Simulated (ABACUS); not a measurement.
# Ta2C (P-3m1) in ABACUS: a series of runs

One crystal, Ta2C, is run at these levels: PBE; tasks: equation of state.

Everything below comes from runs of ABACUS 3.10.1. Logs are shortened: lines on timing, memory, paths and dates and some standing lists are left out, and cuts for length are marked.

## 1. The crystal as given

It takes space group P-3m1 (No. 164, trigonal). Conventional cell: a = 3.106 Å, b = 3.106 Å, c = 4.946 Å, α = 90.00°, β = 90.00°, γ = 120.00°. Ta (site symmetry 3m) has 3 C at 2.18 Å as nearest neighbours. Around C (site symmetry -3m) lie 6 Ta at 2.18 Å.

## 2. Equation of state, PBE, 12.95 Å³/atom (volume scaled by 0.94)

INPUT

```
INPUT_PARAMETERS
suffix              Ta2C
calculation         scf
basis_type          lcao
pseudo_dir          ./
orbital_dir         ./
symmetry            1
dft_functional      pbe
ecutwfc             100
pseudo_rcut         10
nspin               1
nbands              19
ks_solver           genelpa
smearing_method     fd
smearing_sigma      0.00367493
scf_thr             1e-07
scf_nmax            100
mixing_type         broyden
mixing_beta         0.7
cal_force           1
cal_stress          1
out_mul             1
```

STRU

```
ATOMIC_SPECIES
Ta 180.9479 Ta.upf
C 12.0110 C.upf

NUMERICAL_ORBITAL
Ta_confined-atom_7au_3s2p2d1f.orb
C_confined-atom_6au_2s2p1d.orb

LATTICE_CONSTANT
1.8897261246

LATTICE_VECTORS
3.0424964951 0.0000000000 0.0000000000
-1.5212482475 2.6348792556 0.0000000000
0.0000000000 0.0000000000 4.8454247282

ATOMIC_POSITIONS
Direct

Ta
0.0
2
0.6666666667 0.3333333333 0.7479900000 1 1 1
0.3333333333 0.6666666667 0.2520100000 1 1 1

C
0.0
1
0.0000000000 0.0000000000 0.0000000000 1 1 1
```

KPT

```
K_POINTS
0
Gamma
10 10 6 0 0 0
```

Potentials or basis: PseudoDojo NC SR 0.4.1 PBE standard, DZP LCAO (the cutoffs set its grid).

On the command line:

```
$ OMP_NUM_THREADS=1 mpirun -np 4 abacus > log
```

running log:

```text
ABACUS v3.10.1

               Atomic-orbital Based Ab-initio Computation at UStc

 ------------------------------------------------------------------------------------

 READING GENERAL INFORMATION
                           global_out_dir = OUT.Ta2C/
                           global_in_card = INPUT
                               pseudo_dir = ./
                              orbital_dir = ./
                                    DSIZE = 4
                                    GSIZE = 1

 READING UNITCELL INFORMATION
                                    ntype = 2
                  lattice constant (Bohr) = 1.88973
              lattice constant (Angstrom) = 1

 READING ATOM TYPE 1
                               atom label = Ta
                      L=0, number of zeta = 3
                      L=1, number of zeta = 2
                      L=2, number of zeta = 2
                      L=3, number of zeta = 1
             number of atom for this type = 2

 READING ATOM TYPE 2
                               atom label = C
                      L=0, number of zeta = 2
                      L=1, number of zeta = 2
                      L=2, number of zeta = 1
             number of atom for this type = 1

                        TOTAL ATOM NUMBER = 3
DIRECT COORDINATES
    atom                   x                   y                   z     mag                  vx                  vy                  vz
taud_Ta1            0.6666666667        0.3333333333        0.7479900000  0.0000        0.0000000000        0.0000000000        0.0000000000
taud_Ta2            0.3333333333        0.6666666667        0.2520100000  0.0000        0.0000000000        0.0000000000        0.0000000000
taud_C1            0.0000000000        0.0000000000        0.0000000000  0.0000        0.0000000000        0.0000000000        0.0000000000

                          Volume (Bohr^3) = 262.132
                             Volume (A^3) = 38.8438

 Lattice vectors: (Cartesian coordinate: in unit of a_0)
              +3.0425                  +0                  +0
             -1.52125            +2.63488                  +0
                   +0                  +0            +4.84542
 Reciprocal vectors: (Cartesian coordinate: in unit of 2 pi/a_0)
            +0.328677           +0.189762                  -0
                   -0           +0.379524                  -0
                   +0                  -0            +0.20638
 The esolver type has been set to : ksdft_lcao

                PAO radial cut off (Bohr) = 10

 Read in pseudopotential file is Ta.upf
                     pseudopotential type = NC
          exchange-correlation functional = PBE
                 nonlocal core correction = 1
                        valence electrons = 13
                                     lmax = 3
                           number of zeta = 4
                     number of projectors = 8
                           L of projector = 0
[... 209 lines left out ...]
                         PeriodicBoundary = 1
                        Radius(unit:lat0) = 9.84
                                   glayer = [ 5, 5, 4 ]
                             glayer_minus = [ 4, 4, 3 ]

Find the coordinate range of the input atom(unit:lat0).
                                  min_tau = [ -18.3, -10.5, -14.5 ]
                                  max_tau = [ 19.8, 12.3, 18.2 ]
                                BoxNumber = [ 9, 9, 7 ]

 SETUP EXTENDED REAL SPACE GRID FOR GRID INTEGRATION
                          real space grid = [ 40, 40, 60 ]
                 big cell numbers in grid = [ 8, 8, 20 ]
             meshcell numbers in big cell = [ 5, 5, 3 ]
                        extended fft grid = [ 12, 12, 16 ]
                dimension of extened grid = [ 33, 33, 53 ]
                            UnitCellTotal = 75
              Atom number in sub-FFT-grid = 3
    Local orbitals number in sub-FFT-grid = 65
                                ParaV.nnr = 57655
                                 init_chg = atomic

 LCAO ALGORITHM --------------- ION=   1  ELEC=   1--------------------------------

 Density error is 0.0963910929191
----------------------------------------------------------
     Energy           Rydberg                 eV
----------------------------------------------------------
 E_KohnSham     -272.2827166679      -3704.5964136024
 E_Harris       -274.0859126283      -3729.1301532750
 E_Fermi        1.4753154549         20.0726965345
----------------------------------------------------------
[... 80 lines left out ...]
 Density error is 6.52099845225e-08
----------------------------------------------------------
     Energy           Rydberg                 eV
----------------------------------------------------------
 E_KohnSham     -272.5682958175      -3708.4819172677
 E_KS(sigma->0) -272.5680389534      -3708.4784224527
 E_Harris       -272.5682943536      -3708.4818973501
 E_band         -11.5820172395       -157.5814287920
 E_one_elec     -25.9692301839       -353.3295031743
 E_Hartree      30.1054710068        409.6059466665
 E_xc           -63.7618999006       -867.5251539534
 E_Ewald        -212.9421230117      -2897.2262171766
 E_entropy(-TS) -0.0005137281        -0.0069896299
 E_descf        0.0000000000         0.0000000000
 E_exx          0.0000000000         0.0000000000
 E_Fermi        1.4449992777         19.6602237827
----------------------------------------------------------

 charge density convergence is achieved
 final etot is -3708.4819173 eV
 EFERMI = 19.660223783 eV

 STATE ENERGY(eV) AND OCCUPATIONS    NSPIN == 1
 1/72 kpoint (Cartesian) = 0.0000 0.0000 0.0000 (1100 pws)
       1       -48.0746     0.00333333
       2       -47.9851     0.00333333
       3       -15.1914     0.00333333
       4       -14.3336     0.00333333
       5       -14.3336     0.00333333
       6       -14.1996     0.00333333
[... 104 lines left out ...]
       6       -14.5695      0.0100000
[... 11 lines left out ...]
      18        24.6717    2.95943e-46
      19        25.1472    2.19043e-50

[... levels at 66 further k points ...]

 correction force for each atom along direction 1 is 2.49818e-14
 correction force for each atom along direction 2 is 1.65790e-14
 correction force for each atom along direction 3 is 3.03297e-14
------------------------------------------------------------------------------------------
 TOTAL-FORCE (eV/Angstrom)
------------------------------------------------------------------------------------------
                       Ta1         0.0000000000         0.0000000000        -0.9274917309
                       Ta2         0.0000000000         0.0000000000         0.9274917309
                        C1         0.0000000000         0.0000000000         0.0000000000
------------------------------------------------------------------------------------------

----------------------------------------------------------------
 TOTAL-STRESS (KBAR)
----------------------------------------------------------------
       249.9353988998        -0.0000000047        -0.0000000000
        -0.0000000047       249.9353989153         0.0000000000
         0.0000000000         0.0000000000       248.2591413956
----------------------------------------------------------------
 TOTAL-PRESSURE: 249.376646 KBAR

 --------------------------------------------
 !FINAL_ETOT_IS -3708.4819172677130155 eV
 --------------------------------------------
```

Wall time 6 s (4 MPI ranks of INTEL XEON PLATINUM 8581C at 2.30GHz (Emerald Rapids), shared host); peak memory 0.48 GiB.

Results:

```yaml
Free_energy: -3708.4819 eV
Pressure: 24.9 GPa
Largest_force: 0.927 eV/Å
Band_gap_on_the_k_mesh: none (metal or under the smearing width)
Mulliken_charges: Ta +0.35; C -0.69 e
```

Caveat: the atomic orbitals were generated for these runs and aren't a published set; Mulliken charges move with the basis; the basis of atomic orbitals isn't converged, which shifts pressures, moduli and gaps.

## 3. Equation of state, PBE, 13.22 Å³/atom (volume scaled by 0.96)

INPUT is that of step 2.

Edit STRU of step 2 so:

```diff
@@ -12,5 +12,5 @@
 LATTICE_VECTORS
-3.0424964951 0.0000000000 0.0000000000
--1.5212482475 2.6348792556 0.0000000000
-0.0000000000 0.0000000000 4.8454247282
+3.0639232327 0.0000000000 0.0000000000
+-1.5319616163 2.6534353547 0.0000000000
+0.0000000000 0.0000000000 4.8795485618
```

KPT is that of step 2.

Potentials or basis: PseudoDojo NC SR 0.4.1 PBE standard, DZP LCAO (the cutoffs set its grid).

On the command line:

```
$ OMP_NUM_THREADS=1 mpirun -np 4 abacus > log
```

Wall time 5.7 s (4 MPI ranks of INTEL XEON PLATINUM 8581C at 2.30GHz (Emerald Rapids), shared host); peak memory 0.48 GiB.

Results (log left out):

- Free energy: -3708.5909 eV
- Pressure: 17.4 GPa
- Largest force: 0.712 eV/Å
- Band gap on the k mesh: none (metal or under the smearing width)
- Mulliken charges: Ta +0.34; C -0.67 e

Caveat: the atomic orbitals were generated for these runs and aren't a published set; Mulliken charges move with the basis; the basis of atomic orbitals isn't converged, which shifts pressures, moduli and gaps.

## 4. Equation of state, PBE, 13.50 Å³/atom (volume scaled by 0.98)

INPUT is that of step 3.

Edit STRU of step 3 so:

```diff
@@ -12,5 +12,5 @@
 LATTICE_VECTORS
-3.0639232327 0.0000000000 0.0000000000
--1.5319616163 2.6534353547 0.0000000000
-0.0000000000 0.0000000000 4.8795485618
+3.0850544055 0.0000000000 0.0000000000
+-1.5425272027 2.6717354872 0.0000000000
+0.0000000000 0.0000000000 4.9132016843
```

KPT is that of step 3.

On the command line:

```
$ OMP_NUM_THREADS=1 mpirun -np 4 abacus > log
```

Run time: 5.5 s. Hardware: 4 MPI ranks of INTEL XEON PLATINUM 8581C at 2.30GHz (Emerald Rapids), shared host; peak memory 0.48 GiB.

It converged, with:

```
Free energy            : -3708.6631 eV
Pressure               : 10.7 GPa
Largest force          : 0.513 eV/Å
Band gap on the k mesh : none (metal or under the smearing width)
Mulliken charges       : Ta +0.33; C -0.65 e
```

Caveat: the atomic orbitals were generated for these runs and aren't a published set; Mulliken charges move with the basis; the basis of atomic orbitals isn't converged, which shifts pressures, moduli and gaps.

## 5. Equation of state, PBE, 13.77 Å³/atom

INPUT is that of step 4.

Edit STRU of step 4 so:

```diff
@@ -12,5 +12,5 @@
 LATTICE_VECTORS
-3.0850544055 0.0000000000 0.0000000000
--1.5425272027 2.6717354872 0.0000000000
-0.0000000000 0.0000000000 4.9132016843
+3.1059000000 0.0000000000 0.0000000000
+-1.5529500000 2.6897883016 0.0000000000
+0.0000000000 0.0000000000 4.9464000000
```

KPT is that of step 4.

On the command line:

```
$ OMP_NUM_THREADS=1 mpirun -np 4 abacus > log
```

Run time: 5.3 s. Hardware: 4 MPI ranks of INTEL XEON PLATINUM 8581C at 2.30GHz (Emerald Rapids), shared host; peak memory 0.48 GiB.

It converged, with:

```
Free energy            : -3708.7020 eV
Pressure               : 4.5 GPa
Largest force          : 0.328 eV/Å
Band gap on the k mesh : none (metal or under the smearing width)
Mulliken charges       : Ta +0.32; C -0.63 e
```

Caveat: the atomic orbitals were generated for these runs and aren't a published set; Mulliken charges move with the basis; the basis of atomic orbitals isn't converged, which shifts pressures, moduli and gaps.

## 6. Equation of state, PBE, 14.05 Å³/atom (volume scaled by 1.02)

INPUT is that of step 5.

Edit STRU of step 5 so:

```diff
@@ -12,5 +12,5 @@
 LATTICE_VECTORS
-3.1059000000 0.0000000000 0.0000000000
--1.5529500000 2.6897883016 0.0000000000
-0.0000000000 0.0000000000 4.9464000000
+3.1264694736 0.0000000000 0.0000000000
+-1.5632347368 2.7076019883 0.0000000000
+0.0000000000 0.0000000000 4.9791585706
```

KPT is that of step 5.

Potentials or basis: PseudoDojo NC SR 0.4.1 PBE standard, DZP LCAO (the cutoffs set its grid).

On the command line:

```
$ OMP_NUM_THREADS=1 mpirun -np 4 abacus > log
```

Run time: 5.2 s. Hardware: 4 MPI ranks of INTEL XEON PLATINUM 8581C at 2.30GHz (Emerald Rapids), shared host; peak memory 0.48 GiB.

It converged, with:

```
Free energy            : -3708.7109 eV
Pressure               : -1.0 GPa
Largest force          : 0.156 eV/Å
Band gap on the k mesh : none (metal or under the smearing width)
Mulliken charges       : Ta +0.31; C -0.62 e
```

Caveat: the atomic orbitals were generated for these runs and aren't a published set; Mulliken charges move with the basis; the basis of atomic orbitals isn't converged, which shifts pressures, moduli and gaps.

## 7. Equation of state, PBE, 14.33 Å³/atom (volume scaled by 1.04)

INPUT is that of step 6.

Edit STRU of step 6 so:

```diff
@@ -12,5 +12,5 @@
 LATTICE_VECTORS
-3.1264694736 0.0000000000 0.0000000000
--1.5632347368 2.7076019883 0.0000000000
-0.0000000000 0.0000000000 4.9791585706
+3.1467717923 0.0000000000 0.0000000000
+-1.5733858962 2.7251843121 0.0000000000
+0.0000000000 0.0000000000 5.0114916751
```

KPT is that of step 6.

On the command line:

```
$ OMP_NUM_THREADS=1 mpirun -np 4 abacus > log
```

Wall time 5.4 s (4 MPI ranks of INTEL XEON PLATINUM 8581C at 2.30GHz (Emerald Rapids), shared host); peak memory 0.48 GiB.

Results (log left out):

```
Free energy            : -3708.6927 eV
Pressure               : -6.0 GPa
Band gap on the k mesh : none (metal or under the smearing width)
Mulliken charges       : Ta +0.30; C -0.60 e
```

Caveat: the atomic orbitals were generated for these runs and aren't a published set; Mulliken charges move with the basis; the basis of atomic orbitals isn't converged, which shifts pressures, moduli and gaps.

## 8. Equation of state, PBE, 14.60 Å³/atom (volume scaled by 1.06)

INPUT is that of step 7.

Edit STRU of step 7 so:

```diff
@@ -12,5 +12,5 @@
 LATTICE_VECTORS
-3.1467717923 0.0000000000 0.0000000000
--1.5733858962 2.7251843121 0.0000000000
-0.0000000000 0.0000000000 5.0114916751
+3.1668154652 0.0000000000 0.0000000000
+-1.5834077326 2.7425426419 0.0000000000
+0.0000000000 0.0000000000 5.0434128648
```

KPT is that of step 7.

On the command line:

```
$ OMP_NUM_THREADS=1 mpirun -np 4 abacus > log
```

Run time: 5.6 s. Hardware: 4 MPI ranks of INTEL XEON PLATINUM 8581C at 2.30GHz (Emerald Rapids), shared host; peak memory 0.48 GiB.

The run converged. Its results:

* Free energy: -3708.6499 eV
* Pressure: -10.5 GPa
* Largest force: 0.150 eV/Å
* Band gap on the k mesh: none (metal or under the smearing width)
* Mulliken charges: Ta +0.30; C -0.59 e

Caveat: the atomic orbitals were generated for these runs and aren't a published set; Mulliken charges move with the basis; the basis of atomic orbitals isn't converged, which shifts pressures, moduli and gaps.

## 9. Equation of state, PBE

Potentials or basis: PseudoDojo NC SR 0.4.1 PBE standard, DZP LCAO (the cutoffs set its grid).

This step only gathers the single runs of the series.

Results:

```
Equilibrium volume                        : 14.00 Å³/atom
Bulk modulus at fixed shape and positions : 272 GPa
Pressure derivative of the bulk modulus   : 4.1
```

Energy against volume, from the lowest point:
| volume (Å³/atom) | energy (meV/atom) |
| --- | --- |
| 12.948 | 76.33 |
| 13.223 | 40.00 |
| 13.499 | 15.94 |
| 13.774 | 2.97 |
| 14.050 | 0.00 |
| 14.325 | 6.07 |
| 14.601 | 20.32 |

Caveat: the atomic orbitals were generated for these runs and aren't a published set; the cell was scaled at fixed shape and fractional positions, which overstates the stiffness of a crystal with free parameters, most of all of layers and chains; the basis of atomic orbitals isn't converged, which shifts pressures, moduli and gaps. Spin-orbit coupling is left out, which matters for the levels of Ta.
